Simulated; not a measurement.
ZnGaAsSe (R3m) from a database of computed structures, relaxed with r2SCAN, was run under altered settings. All numbers are computed, without spin polarisation but where a row says otherwise.

```xyz
4
Lattice="2.0016 1.1556 6.5667 -2.0016 1.1556 6.5667 0.0000 -2.3112 6.5667" Properties=species:S:1:pos:R:3 pbc="T T T"
Zn    0.0000    0.0000    0.0439
Ga    0.0000    0.0000    9.8167
As    0.0000    0.0000    2.4735
Se    0.0000    0.0000   12.2911
```

The base run's other keys:
```yaml
kpoints:
  mp_grid: { grid: [4, 4, 4] }
hamiltonian:
  xc: hse06
scf:
  occupations: { method: fixed }
  n_extra_bands: 5
```

It takes 19 iterations with 1779 plane waves at 420 eV and 13 k points, and leaves a mean stress of +1.06 GPa. The gap over this mesh is 1.737 eV. It ran on 4 threads of Arm Neoverse V2 (shared host).

Outcomes, with energy and stress as changes against the base:
```tsv
setting	outcome	ΔF (meV/atom)	Δ mean stress (GPa)	gap on the mesh (eV)	iterations	wall time
PBE hybrid, exx coeff 0.2, omega 0.2078 1/Å	converged	–	+0.3	1.532	18	34 s
PBE hybrid, exx coeff 0.1, omega 0.5 1/Å	converged	–	+1.2	0.975	17	30 s
PBE hybrid, exx coeff 0.35, omega 0.2078 1/Å	converged	–	-0.5	2.158	21	35 s
PBE hybrid, exx coeff -0.2, omega 0.2078 1/Å	refused	–	–	–	–	0.03 s
scf.convergence.dr2_threshold: 0.0001	converged, warned	0.0	0.0	1.737	19	33 s
```
A dash marks a value that wasn't obtained or can't be compared. Stress is positive in compression. The base took 34 s.

- PBE hybrid, exx coeff 0.2, omega 0.2078 1/Å. That is 20 % exact exchange, screened with ω = 0.2078 1/Å, against HSE06's 25 % screened at 0.208 1/Å. The mean stress moves by +0.3 GPa and the gap on the mesh by -0.204 eV (to 1.532). Totals of different functionals aren't comparable.
- PBE hybrid, exx coeff 0.1, omega 0.5 1/Å. That is 10 % exact exchange, screened with ω = 0.5 1/Å, against HSE06's 25 % screened at 0.208 1/Å. The mean stress moves by +1.2 GPa and the gap on the mesh by -0.762 eV (to 0.975). Totals of different functionals aren't comparable.
- PBE hybrid, exx coeff 0.35, omega 0.2078 1/Å. That is 35 % exact exchange, screened with ω = 0.2078 1/Å, against HSE06's 25 % screened at 0.208 1/Å. The mean stress moves by -0.5 GPa and the gap on the mesh by +0.421 eV (to 2.158). Totals of different functionals aren't comparable.
- PBE hybrid, exx coeff -0.2, omega 0.2078 1/Å. The program doesn't start. Error: invalid value for `hamiltonian.xc.exx.coeff`: must be finite and in (0, 1]; got -0.2
- scf.convergence.dr2_threshold: 0.0001. It converges in 19 iterations, as the base does. Even so loose a threshold leaves the results unchanged here, which can't be counted on. Warned: force scf threshold loose.

Within 1 meV an atom, 0.1 GPa and 0.005 eV of the base stay: scf.convergence.dr2_threshold: 0.0001.

Spin-orbit coupling is left out.
